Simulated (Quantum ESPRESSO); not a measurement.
Runs of Quantum ESPRESSO 7.5 on GaP. Symmetry: P6_3mc, No. 186, hexagonal system. The conventional cell has a = 3.842 Å, b = 3.842 Å, c = 6.333 Å, α = 90.00°, β = 90.00°, γ = 120.00°. Around Ga (site symmetry 3m) lie 4 P at 2.36 to 2.37 Å. P (site symmetry 3m) has 4 Ga at 2.36 to 2.37 Å as nearest neighbours. Measurements of this composition are mostly on another form, of space group No. 216.

| level | potentials or basis | spin | cell | k mesh | cutoff (eV) | form of the LDA | k mesh of the self-consistent run | mesh quality | gap on the mesh (eV) |
| --- | --- | --- | --- | --- | --- | --- | --- | --- | --- |
| LDA | PseudoDojo 0.4.1 SR LDA standard | off | volume scaled by 0.96 | 3 × 3 × 2 | 1088 | PW92 | - | coarse | (b) |
| PBEsol | PseudoDojo 0.4.1 SR PBEsol standard | off | as given | 3 × 3 × 2 | 1088 | - | 12 × 12 × 4 | coarse | 1.27 |
| PBE | PseudoDojo 0.4 FR PBE standard | non-collinear, zero start, SOC | as given | 2 × 2 × 2 | 1088 | - | - | coarse | (a) |
| PBEsol | PseudoDojo 0.4 SR PBEsol stringent | off | as given | 3 × 3 × 2 | 1551 | - | - | coarse | 1.22 |
| LDA | PseudoDojo 0.4.1 SR LDA stringent | off | volume scaled by 0.96 | 4 × 4 × 3 | 1442 | PW92 | - | coarse | 1.28 |
| PBE | SG15 PBE 1.2 | off | as given | 6 × 6 × 4 | 952 | - | - | not flagged | 1.37 |

Alike in all rows: task single point; smearing fixed.

Question: Estimate the missing entries.

Answer: (a) 1.21; (b) 1.25.

Caveats: some runs use coarse meshes; an odd mesh through Γ misses points on the zone boundary, where band edges often lie (some runs); a mesh with odd counts misses the zone's faces, so its gaps can be larger than the crystal's (some runs).

A k mesh can miss the band edges, and rows without SOC leave out spin-orbit coupling on Ga.

The runs don't all hold the same shells in valence.

Wall times with 4 atoms in the input: LDA single point (2 runs), 43 to 64 s each; PBE single point with spin-orbit coupling, 1.7 min; PBE single point, 1.8 min; PBEsol single point (2 runs), 84 s to 3.7 min each. They ran on one thread of various Arm Neoverse and Intel Xeon processors. Each time covers all that its run computed. The hosts were shared, so the times are rough.
